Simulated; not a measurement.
# HgSe (Fm-3m): further runs

The runs below take HgSe through relaxation of cell and atoms, with PBEsol+D4, RPBE+D3(BJ).

Everything below comes from runs of the program. Logs are shortened: lines on timing, memory, paths and dates and some standing lists are left out, and cuts for length are marked.

### 1 The crystal as given

Symmetry: Fm-3m, No. 225, cubic system. The conventional cell has a = 5.809 Å, b = 5.809 Å, c = 5.809 Å, α = 90.00°, β = 90.00°, γ = 90.00°. Hg (site symmetry m-3m) is surrounded by 6 Se at 2.90 Å. Se (site symmetry m-3m) is surrounded by 6 Hg at 2.90 Å.

Measurements of this composition are mostly on another form, of space group No. 216.

### 2 Relaxation of cell and atoms, PBEsol+D4

input.yaml

```yaml
crystal:
  lattice:
    - [0.0, 2.904612, 2.904612]
    - [2.904612, 0.0, 2.904612]
    - [2.904612, 2.904612, 0.0]
  atoms:
    - { symbol: Hg, position: [0.0, 0.0, 0.0] }
    - { symbol: Se, position: [0.5, 0.5, 0.5] }
hamiltonian:
  xc: pbesol
  pseudopotentials: { kind: paw }
  dispersion: d4
kpoints:
  mp_grid: { grid: [8, 8, 8] }
scf:
  occupations: { method: fermi_dirac, width: 0.05 }
output:
  forces: true
  stress: true
  eigenvalues: true
relax:
  f_tol: 0.01
  max_steps: 40
  cell: { stress_tol: 0.05 }
```

Potentials or basis: built-in PAW.

The run is started by

```console
$ dft run input.yaml --threads 2 --pin off --max-ram 5632MiB --backend cpu --events-out ev --progress --plain --runs-dir out
```

Standard output:

```text
Warning: RAYON_NUM_THREADS=2 ignored (pool sized by the plan → 2); use --threads N
Engine: dft, aarch64-unknown-linux-gnu
Pseudopotentials: kind: paw
Pseudopotential: Hg, paw, valence charge 20, recommended cutoff 420 eV (normal), Hg.paw
Pseudopotential: Se, paw, valence charge 16, recommended cutoff 420 eV (normal), Se.paw
Functional definition: PBEsol
  exchange = pbesol_x
  correlation = pbesol_c
Crystal: 2 atoms, lattice volume = 49.011 Å³
Basis set: ecut = 420 eV, 941 PW (Γ), exchange–correlation on 60×60×60 points (8 copies of the dense FFT grid, shifted against one another)
Bands: 22, of which v1, the nominal top of the filled ones, is band 18 counted from 1 (17 counted from 0)
Symmetry: 48 space group operations
Space group: Fm-3m (ITA 225), of the structure as read, at distance tolerance 3.7e-5 Å
k-points: 29 of 512
Non-local potential: Hg, projectors of the file, l = 0: 3, l = 1: 2, l = 2: 2, l = 3: 1
Non-local potential: Se, projectors of the file, l = 0: 2, l = 1: 2, l = 2: 3, l = 3: 1
PAW form: soft (Blöchl's): semilocal exchange-correlation on the pseudo side does not see the compensation charge
PAW frozen core: Hg, regenerated for the run's functional, and the local potential with it (the file was generated under x = pbe(κ = 0.804, μ = 0.2195149727645171), c = pbe(β = 0.06672455060314922))
PAW frozen core: Se, regenerated for the run's functional, and the local potential with it (the file was generated under x = pbe(κ = 0.804, μ = 0.2195149727645171), c = pbe(β = 0.06672455060314922))
PAW one-centre angular grid: Hg, 590 points (default); XC on 64 Gauss nodes
PAW one-centre angular grid: Se, 590 points (default); XC on 64 Gauss nodes
Initial density: superposition of atomic densities (neutral atoms: chi_scale 0, normalization atom), corrected by the library's trained network
Initial wavefunctions: pseudopotential atomic-orbital guess
Functional: x = pbesol(κ = 0.804, μ = 0.12345679012345678), c = pbesol(β = 0.046)
SCF iter   1: F=—  HF=-19092.872092 eV  |F-HF|=—  |Δ(HF+E_count)|=         —  Δρ=3.55e-3  dr2=8.74e-3  ethr=1.77e-3  ⟨swp⟩=5.9  Hψ=2696  notcnv=0
preconditioner: auto → LDOS  [metal: Δε(μ)=0.048 eV  Ē_g=10.945 eV  σ=0.050 eV  W_gap=0.23  n_scr=14 (ndim 8)  ℏωp=22.5 eV  f_vac=0.040  D(μ)=1.51/eV (n_scr^D=14)  β→1.0]
SCF iter   2: F=—  HF=-19092.870704 eV  |F-HF|=—  |Δ(HF+E_count)|=   1.39e-3  Δρ=2.17e-3  dr2=1.69e-3  ethr=2.43e-5  ⟨swp⟩=2.0  Hψ=1392  notcnv=0
SCF iter   3: F=—  HF=-19092.870070 eV  |F-HF|=—  |Δ(HF+E_count)|=   6.34e-4  Δρ=5.59e-4  dr2=2.69e-4  ethr=4.69e-6  ⟨swp⟩=2.0  Hψ=1138  notcnv=0
SCF iter   4: F=—  HF=-19092.869972 eV  |F-HF|=—  |Δ(HF+E_count)|=   9.85e-5  Δρ=1.66e-4  dr2=1.69e-5  ethr=7.46e-7  ⟨swp⟩=2.0  Hψ=1041  notcnv=0
[... 46 lines left out ...]
SCF iter   5: F=—  HF=-19092.957468 eV  |F-HF|=—  |Δ(HF+E_count)|=  9.31e-10  Δρ=9.09e-7  dr2=5.28e-10  ethr=8.69e-12  ⟨swp⟩=3.0  Hψ=1173  notcnv=0
SCF iter   6: F=-19092.957468 eV  HF=-19092.957468 eV  |F-HF|=3.64e-12  |Δ(HF+E_count)|=  2.47e-10  Δρ=2.11e-7  dr2=1.20e-11  ethr=1.00e-12  ⟨swp⟩=4.0  Hψ=3325  notcnv=0
SCF 5 converged in 6 iterations: F = -19092.957468 eV  dr2 = 1.20e-11
relax step   5: F+E_penalty+E_count = -19092.95746845 eV  Δ(F+E_penalty+E_count) = +8.959e-4 eV  max|allowed force component| = 3.944e-31 eV/Å  Δτ_max = 0.0000 Å  P = -0.038 GPa  Ω = 44.597 Å³  stress off target by 3.75e-2 GPa  SCF on the basis re-selected at this cell (its energy is not comparable with the rows above)  (6 SCF iters)
basis re-selected at this cell: Δ(F+E_penalty+E_count) = +8.959e-4 eV, ΔP = +0.006 GPa vs the last step (what re-selecting the basis moved, of the pressure what is left beyond the Pulay correction that the steps carried, after the strain that the cell walked since its last selection, with what the two solves' SCF thresholds leave and, on support functions, any second-order correction that the steps lacked; it is no measure of the basis error at this ecutwfc). The dense FFT grid was sized anew with the basis: this SCF ran on 27×27×27 points, the steps before it on 30×30×30, so part of this shift can come from that change (see relax.cell in the input reference). This SCF's stress stands 3.75e-2 GPa from its target on what of the cell is left free (relax.cell.stress_tol is 5.00e-2 GPa) and its largest allowed force component is 3.94e-31 eV/Å (relax.f_tol is 1.00e-2 eV/Å): within both
SCF converged after 6 iterations
Free energy (F): -19092.957468 eV
Harris-Foulkes:  -19092.957468 eV  (|F-HF|=3.64e-12)
Internal energy: -19092.947264 eV  (E = F + TS)
E sigma→0 (E₀):  -19092.952366 eV
Entropy (-TS):   -0.010205 eV (-5.102 meV/atom)
Fermi energy:    12.457244 eV
--- Per-component energies (eV) ---
  E_band       = -747.708682
  E_kinetic    = 722.117612
  E_local      = -4773.081731  (includes V_loc(G=0)·N_el)
  E_nonlocal   = -515.157036
  E_hartree    = 2202.055751
  E_xc         = -322.238841
  E_vxc        = -359.777152  (∫ρ·V_xc dr)
  E_paw        = -11668.678754  (= ΣΔE_a)
  E_vpaw       = -225.922313  (= ΣTr[D̂ρ^β])
  E_aug_tail   = 0.000309  (compensation charges beyond the density's cutoff)
  E_ewald      = -4738.793839
  E_disp       = -0.507834  (pairwise vdW)
  E_core_change = 1.337102  (= ΣΔE_core)
  E_smearing   = -0.010205  (= −TS)
  E_closure    = 0.000000  (closes the sum)
  Σ components = -19092.957468   (vs F -19092.957468, Δ=0.00e0)
--- Forces (eV/Å), atoms counted from 1 ---
  atom   1  Hg    -0.00000000     0.00000000     0.00000000
  atom   2  Se    -0.00000000     0.00000000     0.00000000
  max |Σ_I F_I| component: 8.42e-31 eV/Å
--- Stress (GPa, compression-positive) ---
       -0.037521       0.000000       0.000000
        0.000000      -0.037521       0.000000
        0.000000       0.000000      -0.037521
  P = ⅓ Tr σ = -0.0375 GPa (-0.375 kbar)
--- Band table (eV; the first three rows and the last of 29) ---
  k-point 0: bands = ["-102.2475", "-50.6522", "-50.6522", "-50.6522", "-35.2502", "-35.2502", "-35.2482", "-35.2482", "-35.2482", "-1.5974", "5.6975", "5.6975", "5.7187", "5.7187", "5.7187", "11.1491", "11.1546", "11.1546", "11.1546", "21.5699", "21.5699", "21.5699"]
  k-point 1: bands = ["-102.2475", "-50.6524", "-50.6522", "-50.6522", "-35.2501", "-35.2501", "-35.2482", "-35.2482", "-35.2482", "-1.4579", "5.6022", "5.6022", "5.6773", "5.7607", "5.7607", "9.3404", "11.3513", "11.3513", "13.0023", "19.6653", "20.6977", "20.6977"]
  k-point 2: bands = ["-102.2475", "-50.6529", "-50.6523", "-50.6523", "-35.2500", "-35.2500", "-35.2481", "-35.2481", "-35.2481", "-1.0815", "5.3860", "5.3860", "5.4789", "5.8706", "5.8706", "7.8890", "11.8367", "11.8367", "14.4942", "17.9742", "19.0769", "19.0769"]
  k-point 28: bands = ["-102.2475", "-50.6532", "-50.6532", "-50.6528", "-35.2502", "-35.2499", "-35.2481", "-35.2481", "-35.2478", "-0.4262", "5.2987", "5.6398", "5.6398", "6.1462", "6.5523", "8.1675", "8.6962", "8.6962", "14.6092", "18.0425", "19.6654", "19.6654"]
--- Relaxed structure (4 steps of the walk, 4 accepted, 1 SCFs on fresh bases) ---
  F+E_penalty+E_count = -19092.95746845 eV   max|allowed force component| = 3.944e-31 eV/Å   (the final SCF, on the basis selected at the relaxed cell)
  cell:  # Å, volume = 44.5966 Å³
    - [-5.031679990354832e-34, 2.814645858918901, 2.814645858918901]
    - [2.814645858918901, 1.086113515861948e-33, 2.814645858918901]
    - [2.814645858918901, 2.814645858918901, 2.4537711964713163e-34]
  atoms:
    - { symbol: Hg, position: [2.2792662785363065e-35, -1.657648202571885e-35, -3.0390217047150336e-35] }
    - { symbol: Se, position: [0.5, 0.5, 0.5] }
```

Wall time 5.9 s (2 threads of Arm Neoverse V1, shared host); peak memory 0.34 GiB.

What came out:

```
Free energy                            : -19092.9575 eV
Relaxed volume                         : 22.30 Å³/atom
Relaxed cell                           : a = 3.981 Å, b = 3.981 Å, c = 3.981 Å, α = 60.00°, β = 60.00°, γ = 60.00°
Space group after relaxing (to 0.05 Å) : Fm-3m (No. 225)
Energy gained by relaxing              : 43.8 meV/atom
Ionic steps                            : 5
Pressure after relaxing                : 0.0 GPa
Band gap on the k mesh                 : none (metal or under the smearing width)
```

The path:
```csv
step,energy change (eV),largest force (eV/Å),volume (Å³)
1,0.0000,0.0000,49.01
2,-0.0544,0.0000,42.19
3,-0.0870,0.0000,45.08
4,-0.0884,0.0000,44.60
5,-0.0875,0.0000,44.60
```

Final structure:
```
CELL_PARAMETERS angstrom
0.00000 2.81465 2.81465
2.81465 0.00000 2.81465
2.81465 2.81465 0.00000
ATOMIC_POSITIONS crystal
Hg 0.00000 0.00000 0.00000
Se 0.50000 0.50000 0.50000
```

Levels at points of the mesh, in eV from the Fermi level:
```
             k point  band 15  band 16  band 17  band 18  band 19  band 20  band 21  band 22
  (0.00, 0.00, 0.00)    -6.74    -1.31    -1.30    -1.30    -1.30     9.11     9.11     9.11
 (0.00, 0.00, -0.50)    -6.42    -5.49     0.16     0.16     2.46     4.82     4.86     4.86
(0.00, -0.50, -0.50)    -5.72    -4.99    -2.83    -2.83    -2.40     5.87     9.52    10.35
```

Caveat: the plane-wave basis is chosen anew once the cell has moved, so the energies of steps on either side of that aren't comparable; pairwise dispersion overbinds metals, which lowers pressure and volume; the PAW data sets come from PBE, with cores solved anew for the run's functional, which leaves a small shift of forces and pressure.

### 3 Relaxation of cell and atoms, RPBE+D3(BJ)

Changes to input.yaml since step 2:

```diff
@@ -9,5 +9,5 @@
 hamiltonian:
-  xc: pbesol
+  xc: rpbe
   pseudopotentials: { kind: paw }
-  dispersion: d4
+  dispersion: d3bj
 kpoints:
@@ -20,2 +20,6 @@
   eigenvalues: true
+  write_density: true
+  write_potential: true
+  elf: true
+  volumetric_format: npy
 relax:
```

Potentials or basis: built-in PAW.

The run is started by

```console
$ dft run input.yaml --threads 2 --pin off --max-ram 5632MiB --backend cpu --events-out ev --progress --plain --runs-dir out
```

Run time: 7.3 s. Hardware: 2 threads of Arm Neoverse V1, shared host; peak memory 0.35 GiB.

Results (log left out):

```
Free energy                            : -19306.9631 eV
Relaxed volume                         : 19.88 Å³/atom
Relaxed cell                           : a = 3.831 Å, b = 3.831 Å, c = 3.831 Å, α = 60.00°, β = 60.00°, γ = 60.00°
Space group after relaxing (to 0.05 Å) : Fm-3m (No. 225)
Energy gained by relaxing              : 239.9 meV/atom
Ionic steps                            : 6
Pressure after relaxing                : 0.0 GPa
Band gap on the k mesh                 : none (metal or under the smearing width)
```

Step by step:
| step | energy change (eV) | largest force (eV/Å) | volume (Å³) |
| --- | --- | --- | --- |
| 1 | 0.0000 | 0.0000 | 49.01 |
| 2 | -0.4365 | 0.0000 | 42.19 |
| 3 | -0.4651 | 0.0000 | 38.40 |
| 4 | -0.4816 | 0.0000 | 39.93 |
| 5 | -0.4819 | 0.0000 | 39.76 |
| 6 | -0.4798 | 0.0000 | 39.76 |

Final structure:
```cif
data_structure
_symmetry_space_group_name_H-M 'P 1'
_symmetry_Int_Tables_number 1
_cell_length_a 3.8311
_cell_length_b 3.8311
_cell_length_c 3.8311
_cell_angle_alpha 60.000
_cell_angle_beta 60.000
_cell_angle_gamma 60.000
_cell_volume 39.76
loop_
_atom_site_label
_atom_site_type_symbol
_atom_site_fract_x
_atom_site_fract_y
_atom_site_fract_z
_atom_site_occupancy
Hg1 Hg 0.00000 0.00000 0.00000 1
Se1 Se 0.50000 0.50000 0.50000 1
```

Levels at points of the mesh, in eV from the Fermi level:
| k point | band 15 | band 16 | band 17 | band 18 | band 19 | band 20 | band 21 | band 22 |
| --- | --- | --- | --- | --- | --- | --- | --- | --- |
| (0.00, 0.00, 0.00) | -7.37 | -1.68 | -1.68 | -1.68 | -0.74 | 9.25 | 9.25 | 9.25 |
| (0.00, 0.00, -0.50) | -6.96 | -5.98 | 0.22 | 0.22 | 2.38 | 4.73 | 4.73 | 5.69 |
| (0.00, -0.50, -0.50) | -5.93 | -5.89 | -3.44 | -3.44 | -2.51 | 5.86 | 10.36 | 11.19 |

Caveat: the volume moved by over 15 %; the plane-wave basis is chosen anew once the cell has moved, so the energies of steps on either side of that aren't comparable; pairwise dispersion overbinds metals, which lowers pressure and volume; the PAW data sets come from PBE, with cores solved anew for the run's functional, which leaves a small shift of forces and pressure. The run has no spin-orbit coupling, so splittings on Hg are missing.
